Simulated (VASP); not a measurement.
Cu3N:

```
CELL_PARAMETERS angstrom
3.80700 0.00000 0.00000
0.00000 3.80700 0.00000
0.00000 0.00000 3.80700
ATOMIC_POSITIONS crystal
Cu 0.50000 0.00000 0.00000
Cu 0.00000 0.50000 0.00000
Cu 0.00000 0.00000 0.50000
N 0.00000 0.00000 0.00000
```

* Program: VASP 6.6.1
* Task: relaxation of cell and atoms
* Functional: LDA
* Potentials or basis: VASP PAW LDA potentials, release 64 (Cu, N)
* Cutoff: 600 eV
* k mesh: 10 × 10 × 10
* Occupations: methfessel-paxton, width 0.1 eV
* Spin: no spin polarisation

At the start: pressure -7.9 GPa; volume 13.79 Å³/atom.

How do energy, volume and symmetry change on relaxing?

Over 3 steps the energy falls by 22.1 meV/atom and the volume is 12.95 Å³/atom (-6.1 %); space group Pm-3m (No. 221, to 0.05 Å).

The path:
| step | energy change (eV) | largest force (eV/Å) | pressure (GPa) | volume (Å³) |
| --- | --- | --- | --- | --- |
| 1 | 0.0000 | 0.0000 | -7.91 | 55.18 |
| 2 | -0.0545 | 0.0000 | 5.80 | 49.91 |
| 3 | -0.0885 | 0.0000 | 0.02 | 51.82 |

Final structure:
```
Cu N
1.0
     3.72816    0.00000    0.00000
     0.00000    3.72816    0.00000
     0.00000    0.00000    3.72816
Cu N
3 1
Cartesian
  1.8641 0.0000 0.0000
  0.0000 1.8641 0.0000
  0.0000 0.0000 1.8641
  0.0000 0.0000 0.0000
```

Caveat: the run has no spin polarisation.

Cost: the LDA cell relaxation behind this (4 atoms in its input) took 90 s of wall time on one MPI rank of Intel Xeon 6975P-C (Granite Rapids). Command: `mpirun -np 1 vasp_std > vasp.out`. The host was shared with other jobs, which can slow a run.
